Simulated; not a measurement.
Point defect: Ga on a N site in Al2GaN3

All numbers below come from DFT PBE, scalar-relativistic, plane waves, PAW. Settings: 420 eV cutoff, 2×2×2 k-mesh, shifted by half a step, Gaussian smearing of 0.01 eV, no spin polarisation.

Host crystal, relaxed:

```
CELL_PARAMETERS angstrom
5.78946 -1.57913 -0.00139
5.78946 1.57913 -0.00139
-1.91437 0.00000 7.22991
ATOMIC_POSITIONS crystal
Al 0.94421 0.94421 0.38933
Al 0.88891 0.88891 0.77667
Al 0.22311 0.22311 0.44443
Al 0.55389 0.55389 0.11337
Ga 0.27716 0.27716 0.05774
Ga 0.60955 0.60955 0.72156
N 0.14730 0.14730 0.18525
N 0.48137 0.48137 0.85285
N 0.81843 0.81843 0.51497
N 0.76476 0.76476 0.90124
N 0.09525 0.09525 0.56371
N 0.43143 0.43143 0.24368
```

Supercell of 36 atoms, rows in host cell vectors: 0 0 -1; -1 2 0; 2 -1 0. Atoms relax at the host's cell, keeping the symmetry that the supercell leaves at the site. The cell is small, so energies carry finite-size errors of tenths of an eV. The host's Kohn–Sham gap is 3.14 eV. Atoms are taken from and returned to the elements' standard states.

Defect: Ga on a N site at (0.147, 0.147, 0.185) of the host cell.

(1) What is the formation energy of the neutral defect?

(2) Does the neutral defect carry a moment, and how do its surroundings relax?

## Answers

(1) 9.01 eV.

(2) The neutral run had no spin polarisation, so a moment wasn't tested. The nearest neighbours before are 3 Al at 1.91 Å, 1 Ga at 1.98 Å; after relaxation the atoms near the site are 1 Ga at 2.20 Å, 2 Al at 2.27 Å, 1 Al at 2.31 Å; the largest move is 0.36 Å.

Cost: 2 runs of about 7.3 core-minutes in all, on Arm Neoverse V1 (shared hosts).